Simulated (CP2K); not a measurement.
The system is TaS2.

```xyz
3
Lattice="6.6153 0.0000 0.0000 5.7733 3.2297 0.0000 5.7733 1.5051 2.8575" Properties=species:S:1:pos:R:3 pbc="T T T"
Ta    3.0285    0.7895    0.4765
S     7.5998    1.9812    1.1957
S    10.5667    2.7547    1.6625
```

Measurements of this composition are mostly on another form, of space group No. 194.

Base run:

* Program: CP2K 2026.2
* Functional: PBE
* Potentials or basis: POTENTIAL_UZH Ta GTH-PBE-q13, S GTH-PBE-q6; TZVP-MOLOPT-PBE-GTH basis
* Density cutoff: 6123 eV
* k mesh: 9 × 9 × 9
* Occupations: fermi-dirac, width 0.0259 eV
* Spin: no spin polarisation

Its results: band gap on the k mesh none (metal or under the smearing width); pressure 0.6 GPa; largest force 0.158 eV/Å.

The run is repeated on the same cell with these changes: functional from PBE to PBEsol. What comes out?

Band gap on the k mesh none (metal or under the smearing width); pressure -2.6 GPa; largest force 0.007 eV/Å.

PBEsol binds more tightly than PBE, so the same cell stands under less pressure.

Caveats: spin-orbit coupling is left out, which moves the levels of the heavy elements; the basis of atomic orbitals isn't converged, which shifts pressures, moduli and gaps; the potentials were made for another functional, which shifts forces and pressure (some runs).

Wall times with 3 atoms in the input: PBEsol band structure, 78 s; PBE band structure, 78 s. They ran on one thread of Arm Neoverse V2. Launch command: `OMP_NUM_THREADS=1 cp2k.psmp -i tas2_bands.inp -o tas2_bands.out`. This isn't a like-for-like benchmark. The hosts were shared, so the times are rough.
